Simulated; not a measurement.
**WC (Qusongite): equation of state with r2SCAN**

WC (Qusongite):

```
CELL_PARAMETERS angstrom
2.90650 0.00000 0.00000
-1.45325 2.51710 0.00000
0.00000 0.00000 2.83660
ATOMIC_POSITIONS crystal
W 0.00000 0.00000 0.00000
C 0.66667 0.33333 0.50000
```

```json
{
  "Program": "unnamed code",
  "Task": "equation of state",
  "Functional": "r2SCAN",
  "Potentials or basis": "all-electron LAPW, scalar-relativistic",
  "Basis error allowed": "0.001 eV/atom",
  "k mesh": "10 × 10 × 9",
  "Occupations": "fermi-dirac, width 0.05 eV",
  "Spin": "no spin polarisation"
}
```

```json
{
  "Equilibrium volume": "10.41 Å³/atom",
  "Bulk modulus at fixed shape and positions": "404 GPa",
  "Pressure derivative of the bulk modulus": "4.2"
}
```

Energy against volume, from the lowest point:
| volume (Å³/atom) | energy (meV/atom) |
| --- | --- |
| 9.754 | 58.93 |
| 9.961 | 26.61 |
| 10.169 | 7.39 |
| 10.376 | 0.00 |
| 10.584 | 3.25 |
| 10.791 | 16.10 |
| 10.999 | 37.56 |

All runs of the series together: 6.7 min on 1 thread of Intel(R) Xeon(R) Processor @ 2.50GHz (Skylake/Cascade Lake), on a shared host.

Caveat: the cell was scaled at fixed shape and fractional positions, which overstates the stiffness of a crystal with free parameters, most of all of layers and chains. The run has no spin-orbit coupling, so splittings on W are missing.
